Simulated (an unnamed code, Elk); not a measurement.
# CoO: levels along high-symmetry lines

```
Co O
1.0
     0.00000    2.13150    2.13150
     2.13150    0.00000    2.13150
     2.13150    2.13150    0.00000
Co O
1 1
Direct
  0.00000 0.00000 0.00000
  0.50000 0.50000 0.50000
```

Atom numbers follow the list: Co1, O2.

The cell is COD entry 1533087, as deposited and not checked against the literature; nothing was relaxed.

Semilocal functionals without U often leave such compounds metallic or with too small a gap, and the real magnetic order may differ.

Runs of this kind can end on a higher state of the open shell or of the magnetic order, so this needn't be the ground state of the method.

Theory: Elk 11.2.3 with local patches, DFT, PBE, all-electron APW+lo, Dirac cores, scalar-relativistic bands with second-variational spin-orbit coupling.

Settings: a Γ-centred 13×13×13 k mesh, Fermi–Dirac smearing of 0.0544 eV, R·Kmax = 8 on the mean sphere radius, lmax = 10, spin-polarised from start moments Co1 up, magnetisation along z, ending with a spin moment of 2.91 μB in the cell; the unnamed code's LAPW agrees with Elk's plain run of this crystal in finding no gap and within 0.2 μB a magnetic atom in the moment (where the two part, Elk's levels and gaps are left out); second-variational spin–orbit splittings of p shells run somewhat low.

Points in fractions of the reciprocal vectors of this cell: Γ (0, 0, 0), X (0.5, 0, 0.5), U (0.625, 0.25, 0.625), K (0.375, 0.375, 0.75), L (0.5, 0.5, 0.5), W (0.5, 0.25, 0.75). The path joins them by straight lines in the order Γ–X–U–K–Γ–L–W–X; legs that retrace an earlier one aren't tabulated. Energies are in eV from the Fermi level.

Problem. Metal or insulator at this level of theory?

Solution. No gap opens: metallic or semimetallic.

Problem. Tabulate bands 20 to 25, counted from the lowest band of the run, along the path.

Solution. 
```json
{"k (1/Å)": "0.00", "point": "Γ", "band 20": "-1.13", "band 21": "-1.11", "band 22": "-1.06", "band 23": "0.03", "band 24": "0.09", "band 25": "0.90"}
{"k (1/Å)": "0.29", "point": "", "band 20": "-1.21", "band 21": "-0.75", "band 22": "-0.73", "band 23": "0.09", "band 24": "0.52", "band 25": "1.86"}
{"k (1/Å)": "0.59", "point": "", "band 20": "-1.50", "band 21": "-0.21", "band 22": "-0.19", "band 23": "0.20", "band 24": "0.87", "band 25": "3.81"}
{"k (1/Å)": "0.88", "point": "", "band 20": "-1.79", "band 21": "0.09", "band 22": "0.11", "band 23": "0.35", "band 24": "1.11", "band 25": "5.44"}
{"k (1/Å)": "1.18", "point": "", "band 20": "-1.93", "band 21": "0.14", "band 22": "0.16", "band 23": "0.47", "band 24": "1.11", "band 25": "5.89"}
{"k (1/Å)": "1.47", "point": "X", "band 20": "-2.02", "band 21": "0.12", "band 22": "0.14", "band 23": "0.52", "band 24": "1.01", "band 25": "5.77"}
{"k (1/Å)": "1.65", "point": "", "band 20": "-1.96", "band 21": "0.11", "band 22": "0.14", "band 23": "0.66", "band 24": "1.04", "band 25": "5.97"}
{"k (1/Å)": "1.82", "point": "", "band 20": "-1.50", "band 21": "0.06", "band 22": "0.14", "band 23": "1.04", "band 24": "1.12", "band 25": "6.54"}
{"k (1/Å)": "1.99", "point": "U", "band 20": "-1.00", "band 21": "-0.02", "band 22": "0.15", "band 23": "1.14", "band 24": "1.58", "band 25": "7.34"}
{"k (1/Å)": "2.22", "point": "", "band 20": "-0.71", "band 21": "-0.13", "band 22": "0.15", "band 23": "1.09", "band 24": "1.76", "band 25": "7.83"}
{"k (1/Å)": "2.45", "point": "", "band 20": "-0.39", "band 21": "-0.35", "band 22": "0.15", "band 23": "1.06", "band 24": "1.82", "band 25": "8.22"}
{"k (1/Å)": "2.67", "point": "", "band 20": "-0.73", "band 21": "-0.11", "band 22": "0.16", "band 23": "1.07", "band 24": "1.78", "band 25": "7.83"}
{"k (1/Å)": "2.90", "point": "K", "band 20": "-1.03", "band 21": "-0.02", "band 22": "0.17", "band 23": "1.09", "band 24": "1.62", "band 25": "7.34"}
{"k (1/Å)": "3.21", "point": "", "band 20": "-0.28", "band 21": "-0.23", "band 22": "0.11", "band 23": "1.00", "band 24": "2.46", "band 25": "7.64"}
{"k (1/Å)": "3.52", "point": "", "band 20": "-0.09", "band 21": "-0.03", "band 22": "-0.02", "band 23": "0.76", "band 24": "2.63", "band 25": "5.68"}
{"k (1/Å)": "3.84", "point": "", "band 20": "-0.65", "band 21": "-0.42", "band 22": "-0.32", "band 23": "0.47", "band 24": "1.91", "band 25": "3.76"}
{"k (1/Å)": "4.15", "point": "", "band 20": "-1.02", "band 21": "-0.84", "band 22": "-0.80", "band 23": "0.21", "band 24": "0.77", "band 25": "1.90"}
{"k (1/Å)": "4.46", "point": "Γ", "band 20": "-1.13", "band 21": "-1.11", "band 22": "-1.06", "band 23": "0.03", "band 24": "0.09", "band 25": "0.90"}
{"k (1/Å)": "4.72", "point": "", "band 20": "-0.99", "band 21": "-0.98", "band 22": "-0.90", "band 23": "0.38", "band 24": "0.44", "band 25": "1.59"}
{"k (1/Å)": "4.97", "point": "", "band 20": "-0.74", "band 21": "-0.73", "band 22": "-0.65", "band 23": "1.13", "band 24": "1.18", "band 25": "2.94"}
{"k (1/Å)": "5.23", "point": "", "band 20": "-0.45", "band 21": "-0.43", "band 22": "-0.33", "band 23": "1.89", "band 24": "1.94", "band 25": "4.17"}
{"k (1/Å)": "5.48", "point": "", "band 20": "-0.09", "band 21": "-0.08", "band 22": "0.02", "band 23": "2.45", "band 24": "2.50", "band 25": "4.85"}
{"k (1/Å)": "5.74", "point": "L", "band 20": "0.09", "band 21": "0.10", "band 22": "0.19", "band 23": "2.66", "band 24": "2.71", "band 25": "4.99"}
{"k (1/Å)": "6.00", "point": "", "band 20": "-0.13", "band 21": "-0.05", "band 22": "0.15", "band 23": "2.24", "band 24": "2.57", "band 25": "5.67"}
{"k (1/Å)": "6.26", "point": "", "band 20": "-0.32", "band 21": "-0.23", "band 22": "0.13", "band 23": "1.57", "band 24": "2.23", "band 25": "7.18"}
{"k (1/Å)": "6.52", "point": "", "band 20": "-0.39", "band 21": "-0.35", "band 22": "0.15", "band 23": "1.06", "band 24": "1.82", "band 25": "8.22"}
{"k (1/Å)": "6.78", "point": "W", "band 20": "-0.40", "band 21": "-0.38", "band 22": "0.14", "band 23": "0.86", "band 24": "1.62", "band 25": "8.00"}
{"k (1/Å)": "7.03", "point": "", "band 20": "-0.99", "band 21": "-0.05", "band 22": "0.14", "band 23": "0.83", "band 24": "1.47", "band 25": "7.25"}
{"k (1/Å)": "7.27", "point": "", "band 20": "-1.75", "band 21": "0.09", "band 22": "0.14", "band 23": "0.71", "band 24": "1.13", "band 25": "6.18"}
{"k (1/Å)": "7.52", "point": "X", "band 20": "-2.02", "band 21": "0.12", "band 22": "0.14", "band 23": "0.52", "band 24": "1.01", "band 25": "5.77"}
```

Wall-clock times with 2 atoms in the input: unnamed code, 59 s on one thread (processor not recorded). The times give a sense of scale. Some hosts were shared, so the times are rough. The unnamed code was a development build.
